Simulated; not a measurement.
# EuCd2Sb2

The computed numbers are results of PBE+U (U_eff = 6 eV on Eu 4f), scalar-relativistic (collinear spin) in a plane-wave PAW code at 420 eV, Γ-centred 6×6×4 mesh, 0.05 eV Gaussian smearing; PAW files: the program's generated set soft_2.

```
Cd Eu Sb
1.0
     4.78599    0.00000    0.00000
    -2.39300    4.14479    0.00000
     0.00000    0.00000    7.75135
Cd Eu Sb
2 1 2
Cartesian
  2.3930 1.3816 2.8359
  0.0000 2.7632 4.9154
  0.0000 0.0000 0.0000
  2.3930 1.3816 5.8478
  0.0000 2.7632 1.9036
```

The chain of runs began from a structure of the Materials Project database, expanded in volume; all values here are this work's own. Such entries can be computed or ordered models and not known phases.

Magnetic state: ferromagnetic, site spin moments Eu 6.95 μB.

Cell and atoms are those of this level's equilibrium.

The cell has space group P-3m1 (read at 0.01 Å). In it the stress is 0.04, 0.04, 0.03, 0.00, 0.00, 0.00 GPa and the largest force component 0.009 eV/Å. Each change below starts from this cell, without further relaxation. Stress is in GPa, positive in compression, in the order xx, yy, zz, yz, xz, xy; energies are counted from the cell above and are free energies with the smearing's entropy, which match forces and stress in a metal.

Question: What happens when atom 3 (Eu) is moved by 0.05 Å along z?

Answer: The energy changes by 4.3 meV per cell, and the force on it along the shift is -0.172 eV/Å (−F/u = 3.45 eV/Å²). Stress: 0.06, 0.06, 0.04, 0.00, 0.00, 0.00.
```
atom  Fx (eV/Å)     Fy      Fz
 Cd1      0.000  0.000   0.058
 Cd2      0.000  0.000   0.054
 Eu3      0.000  0.000  -0.172
 Sb4      0.000  0.000   0.020
 Sb5      0.000  0.000   0.041
```

Question: A single strain component, atoms carried along, gave the stress -2.07, -0.57, -0.60, 0.21, 0.00, 0.00. Which component, and about how large?

Answer: An engineering strain of 3 % in xx; the energy changes by 30.4 meV per cell.

Question: All atoms and the cell are disturbed at random:
```xyz
5
Lattice="4.8293 0.0621 0.0572 -2.3609 4.1034 0.0313 0.0926 0.1121 7.6749" Properties=species:S:1:pos:R:3 pbc="T T T"
Cd    2.4774    1.4551    2.8993
Cd    0.0299    2.9184    4.9560
Eu   -0.0292   -0.0805   -0.0232
Sb    2.5393    1.4495    5.8472
Sb    0.1047    2.8125    1.8475
```
Give the energy change, the stress and the forces.

Answer: 108.6 meV per cell; stress -0.31, 0.62, 0.39, -0.33, -0.50, -0.28 GPa. Spin moments: Eu 6.92 μB.
| atom | Fx (eV/Å) | Fy | Fz |
| --- | --- | --- | --- |
| Cd1 | 0.066 | 0.066 | -0.240 |
| Cd2 | 0.228 | -0.484 | -0.283 |
| Eu3 | 0.200 | 0.182 | 0.089 |
| Sb4 | -0.258 | 0.460 | 0.028 |
| Sb5 | -0.235 | -0.224 | 0.406 |

No spin–orbit coupling, a notable omission for heavy elements. The run wasn't fully tested for a lower electronic state. Site moments are of spin, integrated over atomic spheres. Only parallel moments were tried, so the real magnetic order may be another.

Timing: 4 timed runs behind this (inputs of 5 atoms) took 19 to 82 s of wall time each, on 4 threads of Arm Neoverse V2. Launch command: `dft run input.yaml --threads 4 --pin off --max-ram 7168MiB --backend cpu --events-out ev --progress --plain --runs-dir out`. The hosts were shared, and the program was a development build.
